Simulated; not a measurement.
Write the native input for the program that does the following.

| Property | Result |
| --- | --- |
| Task | single point |
| Functional | PBE |
| Potentials or basis | built-in PAW |
| Cutoff | 420 eV (not typed: the program's choice for these potentials) |
| k mesh | 9 × 9 × 5 |
| Occupations | fermi-dirac, width 0.05 eV |
| Spin | no spin polarisation |

MgAl2C2:

```
Al Mg C
1.0
     3.37700    0.00000    0.00000
    -1.68850    2.92457    0.00000
     0.00000    0.00000    5.81700
Al Mg C
2 1 2
Direct
  0.64301 0.30830 0.62562
  0.32966 0.65056 0.37311
  0.02420 0.02226 0.00541
  0.66109 0.33667 0.26472
  0.32234 0.65709 0.73446
```

The cell isn't the ideal one: atoms moved at random, drawn with an rms of 0.05 Å.

These files were run (other wordings do the same):

input.yaml

```yaml
crystal:
  lattice:
    - [3.377, 0.0, 0.0]
    - [-1.6885, 2.9245677886, 0.0]
    - [0.0, 0.0, 5.817]
  atoms:
    - { symbol: Al, position: [0.64301, 0.308304, 0.625624] }
    - { symbol: Al, position: [0.329659, 0.650557, 0.373107] }
    - { symbol: Mg, position: [0.024202, 0.022261, 0.005413] }
    - { symbol: C, position: [0.661093, 0.336668, 0.264723] }
    - { symbol: C, position: [0.322339, 0.657095, 0.734462] }
hamiltonian:
  xc: pbe
  pseudopotentials: { kind: paw }
kpoints:
  mp_grid: { grid: [9, 9, 5] }
scf:
  occupations: { method: fermi_dirac, width: 0.05 }
output:
  forces: true
  stress: true
  eigenvalues: true
```

Potentials or basis: built-in PAW.

Command:

```console
$ dft run input.yaml --threads 2 --pin off --max-ram 5120MiB --backend cpu --events-out ev --progress --plain --runs-dir out
```

Results of the run:

```yaml
Pressure: 3.0 GPa
Largest_force: 2.935 eV/Å
Band_gap_on_the_k_mesh: 1.56 eV, indirect (least direct gap 2.59 eV)
```

Caveat: odd divisions of the mesh miss points on the zone boundary, where band edges often lie, so the gap on the mesh can be too wide.

Run time: 6.4 s on 2 threads of Arm Neoverse V2 (shared host), peak memory 0.47 GiB.
